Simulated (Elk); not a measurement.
An Elk run on W with settings drawn from a wide range, so not all are converged; totals and levels move with the basis, and no second program has checked them. All numbers below come from Elk 11.2.3 with local patches, DFT, AM05, all-electron APW+lo, Dirac cores, scalar-relativistic bands. Elk's input is in atomic units.

Command: `OMP_NUM_THREADS=1 elk` The run took 46 s on 1 thread of Arm Neoverse N1 (shared host), peak memory 0.07 GiB.

```
tasks
  0
  110
  115

xctype
  30

rgkmax
  9

gmaxvr
  12

lmaxapw
  10

lmaxo
  8

lmaxi
  4

nrmtscf
  2

nempty
  6

epspot
  1e-07

epsengy
  1e-05

maxscl
  100

swidth
  0.008

stype
  3

lradstp
  2

mixtype
  3

hmaxvr
  6

tforce
  .false.

sppath
  './'

avec
  0.00000000000 3.83614403299 3.83614403299
  3.83614403299 0.00000000000 3.83614403299
  3.83614403299 3.83614403299 0.00000000000

atoms
  1
  'W.in'
  1
  0.000000000000 0.000000000000 0.000000000000   0.000 0.000 0.000

ngridk
  11 11 11
```

Muffin-tin radii in the species files: W 2.00 bohr.

The geometry is COD entry 1534935, unchecked; take it as a test cell.

No spin–orbit coupling, which matters for the heavy atoms here.

Question: What does the run give?

Answer: It converged; total energy -16157.0467 Ha, charge error 0.0000 e; sphere charges W 70.09 e; gap none; W core levels 1s 69341.0, 2s 11957.3, 2p1/2 11435.4, 2p3/2 10084.3, 3s 2749.2, 3p1/2 2516.8, 3p3/2 2224.7, 3d3/2 1833.1, 3d5/2 1769.5, 4s 562.3, 4p1/2 466.0, 4p3/2 398.1, 4d3/2 239.9, 4d5/2 227.4 eV below the Fermi level; 14 SCF iterations.
